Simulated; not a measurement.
The system is SnS.

```xyz
2
Lattice="0.0000 2.9000 2.9000 2.9000 0.0000 2.9000 2.9000 2.9000 0.0000" Properties=species:S:1:pos:R:3 pbc="T T T"
Sn    2.9000    2.9000    2.9000
S     0.0000    0.0000    0.0000
```

Measurements of this composition are mostly on another form, of space group No. 62.

Base run:

- Program: an electronic-structure code
- Functional: RPBE
- Potentials or basis: built-in PAW
- Cutoff: 420 eV (not typed: the program's choice for these potentials)
- k mesh: 8 × 8 × 8
- Occupations: fermi-dirac, width 0.05 eV
- Spin: no spin polarisation

Its results: pressure 3.1 GPa.

The run is repeated on the same cell with these changes: functional from RPBE to r2SCAN; cutoff from 420 eV (not typed: the program's choice for these potentials) to 500 eV (not typed: the program's choice for these potentials). What comes out?

Pressure 0.2 GPa.

Caveats: the PAW data sets come from PBE, with cores solved anew for the run's functional, which leaves a small shift of forces and pressure.

Wall times with 2 atoms in the input: RPBE band structure, 2.2 s; r2SCAN band structure, 6.7 s. They ran on 2 threads of Arm Neoverse V1. The times give a sense of scale, and aren't a controlled comparison. The hosts were shared with other jobs. The program was a development build.
